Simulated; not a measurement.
What does this script print? It uses the Python package of the program (0.2.0).

`run_plan.py`:
```python
# -*- coding: utf-8 -*-
import warnings

import dft as az

warnings.simplefilter('ignore', az.DeckWarning)

xtal = (
    az.Lattice.from_parameters(7.056929, 9.930654, 3.194946, alpha=90, beta=90, gamma=90)
    .space_group(65, hermann_mauguin='Cmmm')
    .atom('Co', (0.5, 0.0, 0.5))
    .atom('Pt', (0.0, 0.0, 0.5))
    .atom('Pt', (0.25, 0.25, 0.0))
    .atom('O', (0.5, 0.853707, 0.0))
    .atom('O', (0.785338, 0.872982, 0.5))
    .primitive()
    .moments(Co=3.2)
)

calculation = (
    xtal.calculation()
    .functional('pbesol')
    .basis(17 * az.Ha)
    .kpoints(length=20)
    .occupations('cold', width=0.1)
    .spin(az.SpinTreatment.COLLINEAR)
)
session = calculation.session()
print('features:', ', '.join(session.active_features))
print('SCF threshold (eV):', session.dr2_threshold)
planned = session.plan(dry_run=True)
told = planned.describe()
for name in ('ecut_ev', 'ecutrho_ev', 'n_bands', 'nominal_top_band', 'n_pw_range', 'fft_dense', 'fft_smooth', 'n_sym_ops', 'cell_volume_ang3'):
    print(f'{name:18s} {told[name]}')
for notice in planned.prep()['deck_notices']:
    print('resolved:', notice['kind'])
```

```console
$ python run_plan.py
features: AnyPaw, Paw, PbeFamilyXc, GeneratedGeometry, FractionalOccupations, ColdSmearing, CollinearSpin
SCF threshold (eV): 1e-07
ecut_ev            462.593566181796
ecutrho_ev         1850.374264727184
n_bands            67
nominal_top_band   54
n_pw_range         [2496, 2552]
fft_dense          [45, 45, 24]
fft_smooth         [45, 45, 24]
n_sym_ops          8
cell_volume_ang3   111.95078036415626
resolved: crystallographic_orbits
resolved: space_group_sites
resolved: cutoff_auto_derived
resolved: n_bands_auto_derived
resolved: mixing_algorithm_auto_resolved
resolved: given_moment_on_shells
resolved: check_enabled
```

The structure comes from a database and needn't be a stable phase.

(A comment or docstring line of the script was reworded after the run, the code is as it ran.)

The run behind this (10 atoms in its input) took 0.7 s on one thread of Intel Xeon 6975P-C (Granite Rapids). The host was shared, so the time is rough. The program was a development build.
